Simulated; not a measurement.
# MgCd3: what symmetry allows forces and stress to be

```
CELL_PARAMETERS angstrom
4.56204 -0.04395 0.04395
-0.04395 4.56204 0.04395
0.04395 0.04395 4.56204
ATOMIC_POSITIONS crystal
Mg 0.98495 0.98495 0.01505
Cd 0.51375 0.48895 0.98765
Cd 0.48895 0.01235 0.48625
Cd 0.01235 0.51375 0.51105
```

Computed with DFT PBE, scalar-relativistic, plane waves, PAW.

Cutoff 420 eV; k points 9×9×9 on the computed 4-atom cell (Γ-centred); Gaussian smearing, width 0.10 eV; no spin polarisation.

This distorted cell has space group R3, with 3 operations.

Question: Without a calculation: in which directions can each atom feel a force?

Answer: A force must be left unchanged by every operation that keeps its atom in place, so it lies in the space that those operations leave fixed. Atoms that the group maps onto each other feel forces of one size.
| atom | site symmetry | operations at the site | equivalent to atom | allowed force (Cartesian) |
| --- | --- | --- | --- | --- |
| Mg1 | 3. | 3 | 1 | along (0.58, 0.58, -0.58) |
| Cd2 | 1 | 1 | 2 | any direction |
| Cd3 | 1 | 1 | 2 | any direction |
| Cd4 | 1 | 1 | 2 | any direction |

That leaves 4 independent force components of 12, tied by 1 condition that the forces sum to zero, so 3 remain. A relaxation in this cell that keeps the symmetry moves the atoms in these directions alone.

Question: And the stress tensor?

Answer: It must be invariant under the point group, which leaves 2 independent components: xx = yy, xx = zz, yy = zz, yz = xz. Further linear relations between components hold in this frame.

Question: Do the computed values obey this?

Answer: Yes. Forces (eV/Å):
```
Mg1  0.133  0.133 -0.133
Cd2 -0.103  0.024  0.054
Cd3  0.024 -0.054  0.103
Cd4 -0.054 -0.103 -0.024
```

Stress (GPa, compression positive, xx yy zz yz xz xy): -2.19 -2.19 -2.19 -0.12 -0.12 0.12. The program imposes the same operations on density, forces and stress, so this confirms the analysis and is no independent test of the calculation.

Run time: the PBE single point behind this (4 atoms in its input) needed 78 s of wall time on one thread (processor not recorded). Command: `dft run input.yaml --threads 1 --pin off --max-ram 1331MiB --backend cpu --events-out ev --progress --plain --runs-dir out`. The program was a development build.
